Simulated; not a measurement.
Input file:

```yaml
crystal:
  lattice:
    - [4.2518995786, 0.0, 0.0]
    - [0.0, 4.2518995786, 0.0]
    - [0.0, 0.0, 5.4811110449]
  atoms:
    - { symbol: Cd, position: [0.5, 0.0, 0.8270886243] }
    - { symbol: Cd, position: [0.0, 0.5, 0.1729113757] }
    - { symbol: Se, position: [0.0, 0.0, 0.5] }
    - { symbol: S, position: [0.5, 0.5, 0.0] }
basis:
  ecutwfc: 420
kpoints:
  mp_grid: { grid: [8, 8, 8] }
hamiltonian:
  xc: pbesol
scf:
  occupations: { method: gaussian, width: 0.01 }
output:
  forces: true
  stress: true
  eigenvalues: true
```

Run as
```bash
dft run input.yaml --threads 1 --pin off --max-ram 1331MiB --backend cpu --events-out ev --progress --plain --runs-dir out
```

Method: DFT PBEsol, scalar-relativistic, plane waves, PAW.

Abridged output (iterations and final results):

```
SCF iter   1: F=—  HF=-22678.568712 eV  |F-HF|=—  |Δ(HF+E_count)|=         —  Δρ=4.91e-3  dr2=2.65e-2  ethr=1.77e-3  ⟨swp⟩=6.2  Hψ=11376  notcnv=0
SCF iter   2: F=—  HF=-22678.562376 eV  |F-HF|=—  |Δ(HF+E_count)|=   6.34e-3  Δρ=1.83e-3  dr2=4.55e-3  ethr=4.28e-5  ⟨swp⟩=2.4  Hψ=5346  notcnv=0  defer=135
SCF iter   3: F=—  HF=-22678.561492 eV  |F-HF|=—  |Δ(HF+E_count)|=   8.84e-4  Δρ=5.18e-4  dr2=3.52e-4  ethr=7.33e-6  ⟨swp⟩=2.0  Hψ=4383  notcnv=0  defer=60
automatic band count: iteration 3 solves 37 bands in place of 38: the levels show a gap, and the empty bands left out lie too high to hold charge; the band table lists the bands solved (type scf.n_extra_bands for more)
SCF iter   4: F=—  HF=-22678.561565 eV  |F-HF|=—  |Δ(HF+E_count)|=   7.30e-5  Δρ=1.96e-4  dr2=5.52e-5  ethr=5.68e-7  ⟨swp⟩=2.1  Hψ=4523  notcnv=0  defer=60
SCF iter   5: F=—  HF=-22678.561673 eV  |F-HF|=—  |Δ(HF+E_count)|=   1.08e-4  Δρ=7.74e-5  dr2=1.15e-5  ethr=8.90e-8  ⟨swp⟩=2.0  Hψ=4639  notcnv=0  defer=60
SCF iter   6: F=—  HF=-22678.561679 eV  |F-HF|=—  |Δ(HF+E_count)|=   6.17e-6  Δρ=3.27e-5  dr2=1.36e-6  ethr=1.85e-8  ⟨swp⟩=2.0  Hψ=4440  notcnv=0  defer=60
SCF iter   7: F=—  HF=-22678.561681 eV  |F-HF|=—  |Δ(HF+E_count)|=   2.10e-6  Δρ=1.14e-5  dr2=1.79e-7  ethr=2.19e-9  ⟨swp⟩=2.0  Hψ=4002  notcnv=0  defer=60
SCF iter   8: F=-22678.561682 eV  HF=-22678.561682 eV  |F-HF|=1.74e-8  |Δ(HF+E_count)|=   1.94e-7  Δρ=3.15e-6  dr2=1.52e-8  ethr=1.61e-10  ⟨swp⟩=6.7  Hψ=10560  notcnv=0
SCF 1 converged in 8 iterations: F = -22678.561682 eV  dr2 = 1.52e-8
SCF converged after 8 iterations
Free energy (F): -22678.561682 eV
Harris-Foulkes:  -22678.561682 eV  (|F-HF|=1.74e-8)
Internal energy: -22678.561682 eV  (E = F + TS)
E sigma→0 (E₀):  -22678.561682 eV
Fermi energy:    8.408349 eV
--- Per-component energies (eV) ---
  E_band       = -1362.855583
  E_kinetic    = 1239.108318
  E_local      = -10120.300994  (includes V_loc(G=0)·N_el)
  E_nonlocal   = -490.785932
  E_hartree    = 4752.063252
  E_xc         = -551.739948
  E_vxc        = -629.370955  (∫ρ·V_xc dr)
  E_paw        = -10479.495292  (= ΣΔE_a)
  E_vpaw       = -865.634193  (= ΣTr[D̂ρ^β])
  E_aug_tail   = -0.000587  (compensation charges beyond the density's cutoff)
  E_ewald      = -7029.164817
  E_core_change = 1.754319  (= ΣΔE_core)
  E_smearing   =  0.000000  (= −TS)
--- Forces (eV/Å), atoms counted from 1 ---
  atom   1  Cd     0.00000000     0.00000000    -2.62054318
  atom   2  Cd     0.00000000     0.00000000     2.62054318
  atom   3  Se     0.00000000     0.00000000     0.00000000
  atom   4  S      0.00000000     0.00000000     0.00000000
--- Stress (GPa, compression-positive) ---
        8.027908       0.000000       0.000000
        0.000000       8.027908       0.000000
        0.000000       0.000000       0.950872
  P = ⅓ Tr σ = 5.6689 GPa (56.689 kbar)
--- Band table (eV; the first three rows and the last of 75) ---
  k-point 0: bands = ["-93.8069", "-93.8067", "-54.9303", "-54.9303", "-54.8994", "-54.8994", "-54.8994", "-54.8976", "-38.0425", "-38.0298", "-38.0298", "-37.9844", "-37.9830", "-5.9228", "-3.4666", "-0.6235", "-0.5636", "-0.5636", "-0.0456", "0.0423", "0.1715", "0.1715", "0.2393", "0.2897", "0.8874", "4.2777", "5.1623", "5.1623", "8.1667", "8.2560", "8.2560", "8.5604", "10.8638", "11.3158", "14.3736", "14.3736", "14.8363"]
  k-point 1: bands = ["-93.8069", "-93.8067", "-54.9303", "-54.9303", "-54.8994", "-54.8994", "-54.8994", "-54.8976", "-38.0425", "-38.0298", "-38.0298", "-37.9844", "-37.9830", "-5.9179", "-3.4638", "-0.6210", "-0.5617", "-0.5617", "-0.0445", "0.0467", "0.1650", "0.1650", "0.2352", "0.2886", "0.8168", "4.4064", "5.1997", "5.1997", "7.6048", "8.1978", "8.1978", "9.1488", "10.8921", "11.4538", "14.4486", "14.4486", "14.5308"]
  k-point 2: bands = ["-93.8069", "-93.8067", "-54.9303", "-54.9303", "-54.8994", "-54.8994", "-54.8993", "-54.8976", "-38.0425", "-38.0298", "-38.0298", "-37.9844", "-37.9830", "-5.9059", "-3.4567", "-0.6143", "-0.5569", "-0.5569", "-0.0419", "0.0606", "0.1491", "0.1491", "0.2204", "0.2859", "0.6594", "4.7439", "5.2953", "5.2953", "6.9335", "8.0532", "8.0532", "9.8731", "10.9817", "11.8130", "13.9285", "14.6664", "14.6664"]
  k-point 74: bands = ["-93.8068", "-93.8068", "-54.9323", "-54.9289", "-54.9008", "-54.8984", "-54.8984", "-54.8984", "-38.0425", "-38.0298", "-38.0298", "-37.9843", "-37.9830", "-5.3404", "-3.2295", "-0.6502", "-0.6502", "-0.0396", "-0.0168", "-0.0168", "0.0473", "0.2603", "0.2603", "0.7025", "0.7368", "3.4579", "3.4579", "5.0035", "5.6387", "6.1182", "6.1182", "12.6979", "13.4335", "13.4335", "14.1497", "15.3216", "16.0360"]
```

Self-consistency was reached.

Run time: the PBEsol single point behind this (4 atoms in its input) took 43 s of wall time on one thread (processor not recorded). The program was a development build.
